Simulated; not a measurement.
**BeCo: energy against total moment**

Theory: DFT PBE, scalar-relativistic, plane waves, PAW.

```xyz
2
Lattice="2.6060 0.0000 0.0000 0.0000 2.6060 0.0000 0.0000 0.0000 2.6060" Properties=species:S:1:pos:R:3 pbc="T T T"
Be    0.0000    0.0000    0.0000
Co    1.3030    1.3030    1.3030
```

```json
{"plane-wave cutoff": "420 eV", "Γ-centred k-mesh": "16×16×16", "occupation rule": "Gaussian smearing, 0.1 eV"}
```

The total moment of the cell is held at each value, at fixed atoms.

Site moments are spin moments in atom-centred spheres that scale with the neighbour distance.

```csv
held moment (μB/cell),E above lowest (meV/atom),P (GPa),site moments (μB)
0.00,3.9,-3.4,none over 0.05
0.50,0.0,-2.6,Co +0.53
1.00,60.0,1.1,Co +1.01
1.50,178.6,7.1,Co +1.45
2.00,363.9,13.8,Co +1.82
2.50,?,?,?
3.00,1188.6,31.4,"Be +0.21, Co +2.41"
3.50,?,?,?
4.00,?,?,?
```

Problem. Fill in the withheld rows.

Solution. The withheld rows:

```tsv
held moment (μB/cell)	E above lowest (meV/atom)	P (GPa)	site moments (μB)
2.50	669.0	21.7	Be +0.11, Co +2.14
3.50	1965.0	47.4	Be +0.31, Co +2.67
4.00	2815.9	64.3	Be +0.42, Co +2.91
```

Cost: 9 runs of about 1 core-minutes in all, on Arm Neoverse V1 (shared hosts).